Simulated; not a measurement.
# HfMg3 under changes of volume

One of the cells (22.303 Å³/atom); the others are scaled copies at fixed shape and fractional positions:

```
Hf Mg
1.0
     3.02573    0.00000    0.00000
     0.00000    5.08932    0.00000
     0.00000    0.00000    5.79351
Hf Mg
1 3
Direct
  0.50000 0.00000 0.15988
  0.50000 0.50000 0.84918
  0.00000 0.50000 0.33285
  0.00000 0.00000 0.65809
```

The cell comes from a database or a generator and needn't be the stable form of this composition.

```yaml
Program: an electronic-structure code
Functional: PBE
Potentials_or_basis: built-in PAW
Cutoff: "420 eV (not typed: the program's choice for these potentials)"
k_mesh: 9 × 5 × 5
Occupations: fermi-dirac, width 0.05 eV
Spin: no spin polarisation
```

```csv
volume (Å³/atom),energy over the lowest point (meV/atom),pressure (GPa),largest force (eV/Å)
20.965,16.11,3.9,0.222
21.411,7.31,2.5,0.181
21.857,?,?,?
22.303,0.00,0.2,0.107
22.750,0.89,-0.8,0.076
23.196,4.44,-1.7,0.074
23.642,10.42,-2.5,0.093
```

**Question.** What does the run at 21.857 Å³/atom give?

**Answer.** Energy over the lowest point 2.04 meV/atom; pressure 1.3 GPa; largest force 0.143 eV/Å.

Worked out: A Birch-Murnaghan fit of order 3 (a polynomial in V^(-2/3)) to the other rows has its minimum at 22.39 Å³/atom with B0 = V·E''(V) = 52 GPa and B' = 3.7 at fixed shape and positions, which overstates the stiffness. It gives 2.05 meV/atom at 21.857 Å³/atom, against the run's 2.04, and -dE/dV = 1.3 GPa, against 1.3.

Energies are extrapolated to zero smearing.

Cost: 7 timed runs behind this (PBE single point; inputs of 4 atoms) took 8.7 to 18 s of wall time each (median 12 s), on 2 threads of Intel Xeon at 2.5 GHz (Skylake/Cascade Lake). Launch command: `dft run input.yaml --threads 2 --pin off --max-ram 5120MiB --backend cpu --events-out ev --progress --plain --runs-dir out`. The hosts were shared with other jobs. The program was a development build.
